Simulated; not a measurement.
The calculation used an electronic-structure code, DFT PBE, scalar-relativistic, plane waves, PAW. Settings: cutoff 420 eV, Γ-centred meshes spaced at most about 0.3 Å⁻¹ (2π included), Gaussian smearing. No spin polarisation.

All energies are static (0 K, no zero-point motion).

Two relaxed structures of Al3GaN4:

A.

```yaml
crystal:
  lattice:
    - [-2.21962, 2.21962, 4.43738]
    - [2.21962, -2.21962, 4.43738]
    - [2.21962, 2.21962, -4.43738]
  atoms:
    - { symbol: Al, position: [0.75000, 0.25000, 0.50000] }
    - { symbol: Al, position: [0.25000, 0.75000, 0.50000] }
    - { symbol: Al, position: [0.50000, 0.50000, 0.00000] }
    - { symbol: Ga, position: [0.00000, 0.00000, 0.00000] }
    - { symbol: N, position: [0.61508, 0.12893, 0.00000] }
    - { symbol: N, position: [0.12893, 0.61508, 0.00000] }
    - { symbol: N, position: [0.87106, 0.87106, 0.48614] }
    - { symbol: N, position: [0.38492, 0.38492, 0.51385] }
```

B.

```yaml
crystal:
  lattice:
    - [4.43864, 0.00000, 0.00000]
    - [0.00000, 4.43864, 0.00000]
    - [0.00000, 0.00000, 4.43864]
  atoms:
    - { symbol: Al, position: [0.50000, 0.50000, 0.00000] }
    - { symbol: Al, position: [0.50000, 0.00000, 0.50000] }
    - { symbol: Al, position: [0.00000, 0.50000, 0.50000] }
    - { symbol: Ga, position: [0.00000, 0.00000, 0.00000] }
    - { symbol: N, position: [0.74405, 0.74405, 0.25595] }
    - { symbol: N, position: [0.74405, 0.25595, 0.74405] }
    - { symbol: N, position: [0.25595, 0.74405, 0.74405] }
    - { symbol: N, position: [0.25595, 0.25595, 0.25595] }
```

Problem. Which placement of the atoms is lower in energy, and by how much?

Solution. They are level within the accuracy (1 meV/atom apart, with A the lower in these runs). The two share one framework of sites and differ in which element sits where. A has Al and Ga ordered on zinc blende sites, space group I-42m (No. 121), 10.9 Å³/atom and a gap of 3.30 eV on its mesh; B has Al and Ga ordered on zinc blende sites, space group P-43m (No. 215), 10.9 Å³/atom and a gap of 3.30 eV. Counting N atoms around Al and Ga (those within 1.25 times the shortest such distance or 1.15 times the sum of covalent radii), A and B both have Al 4, Ga 4. In A, Al on a site of symmetry -4 has 4 N at 1.91 Å; around Ga lie 4 N at 1.97 Å; N has 3 Al at 1.90–1.91 Å and 1 Ga at 1.97 Å; 1 more site not described. In B, around Al lie 4 N at 1.91 Å; Ga is surrounded by 4 N at 1.97 Å; around N lie 3 Al at 1.91 Å and 1 Ga at 1.97 Å. Origin: A, invented; B, reached from a Materials Project cell. The lowest form computed isn't among them: it has Al and Ga ordered on wurtzite sites, space group Pm (No. 6), 10.9 Å³/atom, is reached from a Materials Project cell and lies 12 meV/atom below the best shown.

Kohn–Sham gaps at this level usually fall short of measured ones. Cells relaxed within their symmetry can be saddle points.
